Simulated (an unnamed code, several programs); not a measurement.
A 5-atom cell of CsHgF3 started from a crystallographic database, relaxed with r2SCAN in the unnamed code (plane waves, PAW): the symmetry is Pm-3m (No. 221, cubic); conventional cell a = 4.585 Å, 19.28 Å³ an atom. Cs is surrounded by 12 F at 3.24 Å; Hg is surrounded by 6 F at 2.29 Å; F is surrounded by 2 Hg at 2.29 Å and 4 Cs at 3.24 Å. The cell was then scaled with its shape and fractional coordinates held. The values are computed, spin-unpolarised, and not measurements.

```tsv
V (Å³/atom)	E (meV/atom)
18.125	14.93
18.704	3.55
19.282	0.00
20.439	11.49
```

Question: Pass a cubic E = c₀ + c₁u + c₂u² + c₃u³, with u = V − 19.138 Å³, through these points.

Answer: c₀ = 0.22, c₁ = -2.996, c₂ = 10.319, c₃ = -1.0438 (meV and Å³).

Question: Where is the minimum, and what bulk modulus follows?

Answer: dE/du = 0 at u = +0.149, so V₀ = 19.29 Å³. B = V₀ d²E/dV² = 19.29 × (2c₂ + 6c₃u) = 19.29 × 19.708 = 380 meV/Å³, and 1 meV/Å³ is 0.16022 GPa: 61 GPa. A third-order Birch-Murnaghan fit to all five points gives 19.29 Å³ and 60 GPa.

Question: Predict the energy and the pressure at the withheld volume, 19.861 Å³.

Answer: With u = +0.723: E ≈ 3.05 meV and P = −dE/dV ≈ -1.65 GPa. The run gives 3.01 meV and, from its stress, -1.64 GPa.

Timing: 5 of the runs behind this (r2SCAN single point; inputs of 5 atoms) needed 5.5 to 5.7 s of wall time each (median 5.5 s), on 2 threads of Arm Neoverse V1. Launch command: `dft run input.yaml --threads 2 --pin off --max-ram 3686MiB --backend cpu --events-out ev --progress --plain --runs-dir out`. The hosts were shared, and the unnamed code was a development build.
